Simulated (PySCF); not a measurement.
# AlP (F-43m) in PySCF: equation of state, part 2 of 2

PySCF 2.14.0.

## (4) Single point, PBEsol, 19.44 Å³/atom (volume scaled by 0.96)

Contents of run.py:

```python
import json
import numpy as np
from pyscf.pbc import gto, scf, dft, df

cell = gto.Cell()
cell.a = '''
  0.0000000000    2.6886644034    2.6886644034
  2.6886644034    0.0000000000    2.6886644034
  2.6886644034    2.6886644034    0.0000000000'''
cell.atom = '''
P    4.0329966051    4.0329966051    4.0329966051
Al   0.0000000000    0.0000000000    0.0000000000'''
cell.unit = 'A'
cell.basis = {'Al': 'DZVP-MOLOPT-SR-GTH-q3', 'P': 'DZVP-MOLOPT-SR-GTH-q5'}
cell.pseudo = {'Al': 'GTH-PBE-q3', 'P': 'GTH-PBE-q5'}
cell.ke_cutoff = 50  # hartree
cell.exp_to_discard = 0.02
cell.precision = 1e-08
cell.space_group_symmetry = True
cell.symmorphic = False
cell.max_memory = 2940  # MB
cell.verbose = 4
cell.build()

res = {}
kpts = cell.make_kpts([8, 8, 8], space_group_symmetry=True, time_reversal_symmetry=True)
cell.space_group_symmetry = False  # the mesh holds the operations; no search on the supercells of the integral code
mf = dft.KRKS(cell, kpts, xc='pbesol')
mf = mf.multigrid_numint()
mf = mf.smearing(sigma=0.00183747, method='fermi')  # hartree
mf.conv_tol = 1e-07
mf.max_cycle = 60

mf.kernel()
res.update(converged=bool(mf.converged), e_tot=mf.e_tot, nelec=cell.nelectron, nao=cell.nao, mesh=list(map(int, cell.mesh)), a=cell.lattice_vectors().tolist(), coords=cell.atom_coords().tolist(),
           mo_energy=[np.real(x).tolist() for x in mf.mo_energy], mo_occ=[np.real(x).tolist() for x in mf.mo_occ])
res.update(e_free=mf.e_free, e_zero=mf.e_zero)
res.update(kpts=kpts.kpts_scaled_ibz.tolist(), weights=kpts.weights_ibz.tolist())
res['parts'] = {k: float(np.real(v)) for k, v in mf.scf_summary.items() if np.isscalar(v)}
json.dump(res, open('results.json', 'w'))
if not mf.converged:
    raise SystemExit('SCF not converged')

print('levels (eV)')
for i, kp in enumerate(res['kpts'][:40]):
    print('k %7.4f %7.4f %7.4f  ' % tuple(kp), ' '.join('%.3f' % (x * 27.211386) for x in res['mo_energy'][i][:9]))

mf = mf.to_khf()  # unfold to the whole mesh
kpts = mf.kpts
# Mulliken populations
dm, s = np.asarray(mf.make_rdm1()), np.asarray(mf.get_ovlp())
sites = cell.aoslice_by_atom()[:, 2:]
tot = np.einsum('kij,kji->i', dm, s).real / len(kpts)
res['mulliken'] = [cell.atom_charge(i) - tot[a0:a1].sum() for i, (a0, a1) in enumerate(sites)]
print('Mulliken charges', np.round(res['mulliken'], 5))
res['done'] = True
json.dump(res, open('results.json', 'w'))
```

Started as:

```
OMP_NUM_THREADS=2 python -u run.py > log
```

Hardware: 2 threads of Intel Xeon at 2.50GHz (Skylake/Cascade Lake), shared host.

Results (log left out):

- Free energy: -236.3866 eV
- Band gap on the k mesh: 1.35 eV, indirect (least direct gap 3.57 eV)
- Mulliken charges: P -0.45; Al +0.45 e

Caveat: Mulliken charges move with the basis; the potentials were made for another functional, which shifts forces and pressure; the basis of atomic orbitals isn't converged, which shifts pressures, moduli and gaps.

## (5) Single point, PBEsol, 19.84 Å³/atom (volume scaled by 0.98)

Edit run.py of step 4 so:

```diff
@@ -6,7 +6,7 @@
 cell.a = '''
-  0.0000000000    2.6886644034    2.6886644034
-  2.6886644034    0.0000000000    2.6886644034
-  2.6886644034    2.6886644034    0.0000000000'''
+  0.0000000000    2.7072075025    2.7072075025
+  2.7072075025    0.0000000000    2.7072075025
+  2.7072075025    2.7072075025    0.0000000000'''
 cell.atom = '''
-P    4.0329966051    4.0329966051    4.0329966051
+P    4.0608112538    4.0608112538    4.0608112538
 Al   0.0000000000    0.0000000000    0.0000000000'''
```

Started as:

```
OMP_NUM_THREADS=2 python -u run.py > log
```

Hardware: 2 threads of Intel Xeon at 2.50GHz (Skylake/Cascade Lake), shared host.

It converged, with:

- Free energy: -236.4135 eV
- Band gap on the k mesh: 1.39 eV, indirect (least direct gap 3.42 eV)
- Mulliken charges: P -0.46; Al +0.46 e

Caveat: Mulliken charges move with the basis; the potentials were made for another functional, which shifts forces and pressure; the basis of atomic orbitals isn't converged, which shifts pressures, moduli and gaps.

## (6) Single point, PBEsol, 20.25 Å³/atom

Edit run.py of step 5 so:

```diff
@@ -6,7 +6,7 @@
 cell.a = '''
-  0.0000000000    2.7072075025    2.7072075025
-  2.7072075025    0.0000000000    2.7072075025
-  2.7072075025    2.7072075025    0.0000000000'''
+  0.0000000000    2.7255000000    2.7255000000
+  2.7255000000    0.0000000000    2.7255000000
+  2.7255000000    2.7255000000    0.0000000000'''
 cell.atom = '''
-P    4.0608112538    4.0608112538    4.0608112538
+P    4.0882500000    4.0882500000    4.0882500000
 Al   0.0000000000    0.0000000000    0.0000000000'''
```

Potentials or basis: DZVP-MOLOPT-SR/GTH-PBE (potentials made for PBE).

Started as:

```
OMP_NUM_THREADS=2 python -u run.py > log
```

What it wrote:

```text
Discarded 0 diffused primitive functions, 0 contracted functions

PySCF version 2.14.0

[INPUT] verbose = 4
[INPUT] num. atoms = 2
[INPUT] num. electrons = 8
[INPUT] charge = 0
[INPUT] spin (= nelec alpha-beta = 2S) = 0
[INPUT] symmetry False subgroup None
[INPUT] Mole.unit = A
[INPUT] Symbol           X                Y                Z      unit          X                Y                Z       unit  Magmom
[INPUT]  1 P      4.088250000000   4.088250000000   4.088250000000 AA    7.725672828753   7.725672828753   7.725672828753 Bohr   0.0
[INPUT]  2 Al     0.000000000000   0.000000000000   0.000000000000 AA    0.000000000000   0.000000000000   0.000000000000 Bohr   0.0

nuclear repulsion = -8.73435525985858
number of shells = 6
number of NR pGTOs = 72
number of NR cGTOs = 26
basis = {'Al': 'DZVP-MOLOPT-SR-GTH-q3', 'P': 'DZVP-MOLOPT-SR-GTH-q5'}
[... 81 lines left out ...]
cycle= 2 E= -8.68664930975806  delta_E= -0.000318  |g|= 0.332  |ddm|= 1.74
    sigma = 0.00183747  Optimized mu = 0.214764361021  entropy = 2.39954345203e-07
nelec by numeric integration = 8.000000000000002
    Total E(T) = -8.68863683544528  Free energy = -8.68863683588619  E0 = -8.68863683566573
cycle= 3 E= -8.68863683544528  delta_E= -0.00199  |g|= 0.00704  |ddm|= 0.829
    sigma = 0.00183747  Optimized mu = 0.21509782294  entropy = 2.63146762138e-07
nelec by numeric integration = 8.000000000000005
    Total E(T) = -8.68863860313008  Free energy = -8.6886386036136  E0 = -8.68863860337184
cycle= 4 E= -8.68863860313008  delta_E= -1.77e-06  |g|= 0.000352  |ddm|= 0.0298
    sigma = 0.00183747  Optimized mu = 0.215073653668  entropy = 2.62422648125e-07
nelec by numeric integration = 8.000000000000002
    Total E(T) = -8.68863860714256  Free energy = -8.68863860762476  E0 = -8.68863860738366
cycle= 5 E= -8.68863860714256  delta_E= -4.01e-09  |g|= 8.33e-06  |ddm|= 0.00159
    sigma = 0.00183747  Optimized mu = 0.215073311505  entropy = 2.62387991058e-07
nelec by numeric integration = 8.0
    Total E(T) = -8.68863860714283  Free energy = -8.68863860762496  E0 = -8.68863860738389
Extra cycle  E= -8.68863860714283  delta_E= -2.65e-13  |g|= 8.18e-06  |ddm|= 4.15e-05
converged SCF energy = -8.68863860714283
levels (eV)
k  0.0000  0.0000  0.0000   -6.431 5.124 5.124 5.124 8.375 9.679 9.679 9.679 14.603
k  0.5000  0.5000  0.0000   -4.065 -0.248 2.987 2.987 6.561 7.562 16.346 16.346 17.620
k  0.5000  0.5000  0.5000   -4.732 -0.498 4.358 4.358 7.884 9.986 9.986 14.375 17.443
k  0.6250  0.6250  0.0000   -4.628 0.561 3.202 3.202 6.961 8.040 14.431 14.431 16.462
k  0.6250  0.6250  0.6250   -5.111 0.227 4.443 4.443 8.025 10.139 10.139 13.782 15.825
k  0.7500  0.3750  0.3750   -4.095 0.048 1.603 3.364 7.474 10.333 13.870 14.147 14.824
[... 21 lines left out ...]
k  0.8750  0.8750  0.7500   -5.983 2.898 4.087 4.983 9.349 9.862 10.119 11.269 13.546
k  0.8750  0.8750  0.8750   -6.261 3.872 4.974 4.974 8.800 9.970 9.970 10.234 14.337
Mulliken charges [-0.46539  0.46539]
```

Results:

```yaml
Free_energy: -236.4299 eV
Band_gap_on_the_k_mesh: 1.44 eV, indirect (least direct gap 3.25 eV)
Mulliken_charges: P -0.47; Al +0.47 e
```

Caveat: Mulliken charges move with the basis; the potentials were made for another functional, which shifts forces and pressure; the basis of atomic orbitals isn't converged, which shifts pressures, moduli and gaps.

## (7) Single point, PBEsol, 20.65 Å³/atom (volume scaled by 1.02)

Edit run.py of step 6 so:

```diff
@@ -6,7 +6,7 @@
 cell.a = '''
-  0.0000000000    2.7255000000    2.7255000000
-  2.7255000000    0.0000000000    2.7255000000
-  2.7255000000    2.7255000000    0.0000000000'''
+  0.0000000000    2.7435501949    2.7435501949
+  2.7435501949    0.0000000000    2.7435501949
+  2.7435501949    2.7435501949    0.0000000000'''
 cell.atom = '''
-P    4.0882500000    4.0882500000    4.0882500000
+P    4.1153252924    4.1153252924    4.1153252924
 Al   0.0000000000    0.0000000000    0.0000000000'''
```

Started as:

```
OMP_NUM_THREADS=2 python -u run.py > log
```

It converged, with:

```yaml
Free_energy: -236.4369 eV
Band_gap_on_the_k_mesh: 1.48 eV, indirect (least direct gap 3.08 eV)
Mulliken_charges: P -0.47; Al +0.47 e
```

Caveat: Mulliken charges move with the basis; the potentials were made for another functional, which shifts forces and pressure; the basis of atomic orbitals isn't converged, which shifts pressures, moduli and gaps.

## (8) Single point, PBEsol, 21.06 Å³/atom (volume scaled by 1.04)

Edit run.py of step 7 so:

```diff
@@ -6,7 +6,7 @@
 cell.a = '''
-  0.0000000000    2.7435501949    2.7435501949
-  2.7435501949    0.0000000000    2.7435501949
-  2.7435501949    2.7435501949    0.0000000000'''
+  0.0000000000    2.7613659551    2.7613659551
+  2.7613659551    0.0000000000    2.7613659551
+  2.7613659551    2.7613659551    0.0000000000'''
 cell.atom = '''
-P    4.1153252924    4.1153252924    4.1153252924
+P    4.1420489326    4.1420489326    4.1420489326
 Al   0.0000000000    0.0000000000    0.0000000000'''
```

Started as:

```
OMP_NUM_THREADS=2 python -u run.py > log
```

Hardware: 2 threads of Intel Xeon at 2.50GHz (Skylake/Cascade Lake), shared host.

The run converged. Its results:

```yaml
Free_energy: -236.4353 eV
Band_gap_on_the_k_mesh: 1.51 eV, indirect (least direct gap 2.92 eV)
Mulliken_charges: P -0.48; Al +0.48 e
```

Caveat: Mulliken charges move with the basis; the potentials were made for another functional, which shifts forces and pressure; the basis of atomic orbitals isn't converged, which shifts pressures, moduli and gaps.

## (9) Single point, PBEsol, 21.46 Å³/atom (volume scaled by 1.06)

Edit run.py of step 8 so:

```diff
@@ -6,7 +6,7 @@
 cell.a = '''
-  0.0000000000    2.7613659551    2.7613659551
-  2.7613659551    0.0000000000    2.7613659551
-  2.7613659551    2.7613659551    0.0000000000'''
+  0.0000000000    2.7789547475    2.7789547475
+  2.7789547475    0.0000000000    2.7789547475
+  2.7789547475    2.7789547475    0.0000000000'''
 cell.atom = '''
-P    4.1420489326    4.1420489326    4.1420489326
+P    4.1684321212    4.1684321212    4.1684321212
 Al   0.0000000000    0.0000000000    0.0000000000'''
```

Potentials or basis: DZVP-MOLOPT-SR/GTH-PBE (potentials made for PBE).

Started as:

```
OMP_NUM_THREADS=2 python -u run.py > log
```

The run converged. Its results:

```yaml
Free_energy: -236.4260 eV
Band_gap_on_the_k_mesh: 1.55 eV, indirect (least direct gap 2.77 eV)
Mulliken_charges: P -0.48; Al +0.48 e
```

Caveat: Mulliken charges move with the basis; the potentials were made for another functional, which shifts forces and pressure; the basis of atomic orbitals isn't converged, which shifts pressures, moduli and gaps.

## (10) Equation of state, PBEsol

This step only gathers the single runs of the series.

Results (log left out):

```yaml
Equilibrium_volume: 20.78 Å³/atom
Bulk_modulus: 84 GPa
Pressure_derivative_of_the_bulk_modulus: 4.0
```

Energy against volume, from the lowest point:
| volume (Å³/atom) | energy (meV/atom) |
| --- | --- |
| 19.031 | 44.36 |
| 19.436 | 25.17 |
| 19.841 | 11.73 |
| 20.246 | 3.50 |
| 20.651 | 0.00 |
| 21.056 | 0.78 |
| 21.461 | 5.44 |

Caveat: the potentials were made for another functional, which shifts forces and pressure; the basis of atomic orbitals isn't converged, which shifts pressures, moduli and gaps.

## (11) How close it comes

Step 2. A measured gap of AlP is 2.505 eV (indirect; 4.2 K; a printed reference work, data compilation); the calculated 1.44 eV misses it by -1.07 eV. The value is that of PBEsol in an atomic basis (DZVP-MOLOPT-SR/GTH-PBE (potentials made for PBE)), whose error adds to the functional's, on a finite k mesh, which can miss the band edges, without temperature or zero-point motion. Semilocal functionals fall short of measured gaps as a rule.
